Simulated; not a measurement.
A run of the program:

The input input.yaml:

```yaml
crystal:
  lattice:
    - [0.0, 2.838190747, 2.838190747]
    - [2.838190747, 0.0, 2.838190747]
    - [2.838190747, 2.838190747, 0.0]
  atoms:
    - { symbol: Lu, position: [0.497456, 0.498814, 0.501137] }
    - { symbol: As, position: [0.008013, -0.021685, -0.005961] }
kpoints:
  mp_grid: { grid: [8, 8, 8] }
scf:
  occupations: { method: fermi_dirac, width: 0.05 }
hamiltonian:
  xc: pbe
  pseudopotentials: { kind: all_electron, lapw: { basis_error: 0.001 } }
output:
  forces: true
  stress: true
  eigenvalues: true
  populations: true
```

Potentials or basis: all-electron LAPW, scalar-relativistic.

Run with:

```console
$ dft run input.yaml --threads 1 --pin off --max-ram 3072MiB --backend cpu --events-out ev --progress --plain --runs-dir out
```

Hardware: 1 thread of Intel(R) Xeon(R) 6975P-C (Granite Rapids) (shared host).

Task: Estimate the wall time of this run.

Result: Wall time 96 s on 1 thread of Intel(R) Xeon(R) 6975P-C (Granite Rapids) (shared host), peak memory 0.9 GiB. Counts: scf iterations 8, plane waves 459, k points 260, bands 39.
